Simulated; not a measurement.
The system is SnSb.

```
Sb Sn
1.0
     0.00000    2.93714    2.93714
     2.93714    0.00000    2.93714
     2.93714    2.93714    0.00000
Sb Sn
1 1
Direct
  0.50000 0.50000 0.50000
  0.00000 0.00000 0.00000
```

Measurements of this composition are mostly on another form, of space group No. 166.

The cell isn't the ideal one: volume scaled by 0.88.

| Item | Value |
| --- | --- |
| Program | unnamed code |
| Task | relaxation of cell and atoms |
| Functional | PBEsol |
| Dispersion | D4 |
| Potentials or basis | all-electron LAPW, scalar-relativistic |
| Basis error allowed | 0.001 eV/atom |
| k mesh | 8 × 8 × 8 |
| Occupations | gaussian, width 0.15 eV |
| Spin | collinear spin, ferromagnetic start |
| Starting moments | [0.5, 0.0] μB |

At the start: volume 25.34 Å³/atom.

Task: Where does the relaxation end?

Result: Over 6 steps the energy falls by 39.5 meV/atom and the volume is 27.49 Å³/atom (+8.5 %); space group Fm-3m (No. 225, to 0.05 Å); moment 0.00 μB per cell.

Step by step:
| step | energy change (eV) | largest force (eV/Å) | volume (Å³) |
| --- | --- | --- | --- |
| 1 | 0.0000 | 0.0000 | 50.68 |
| 2 | -0.0429 | 0.0000 | 58.36 |
| 3 | -0.0780 | 0.0000 | 55.52 |
| 4 | -0.0790 | 0.0000 | 54.92 |
| 5 | -0.0790 | 0.0000 | 54.99 |
| 6 | -0.0790 | 0.0000 | 54.99 |

Final structure:
```xyz
2
Lattice="0.0000 3.0182 3.0182 3.0182 0.0000 3.0182 3.0182 3.0182 0.0000" Properties=species:S:1:pos:R:3 pbc="T T T"
Sb    3.0182    3.0182    3.0182
Sn    0.0000    0.0000    0.0000
```

Caveat: the starting moments weren't kept.

Timing: the PBEsol+D4 cell relaxation behind this (2 atoms in its input) needed 89 s (wall time) on one thread of Intel Xeon Platinum 8488C (Sapphire Rapids), with a peak memory of 0.49 GiB. Command: `dft run input.yaml --threads 1 --pin off --max-ram 2560MiB --backend cpu --events-out ev --progress --plain --runs-dir out`. The host was shared, and the program was a development build.
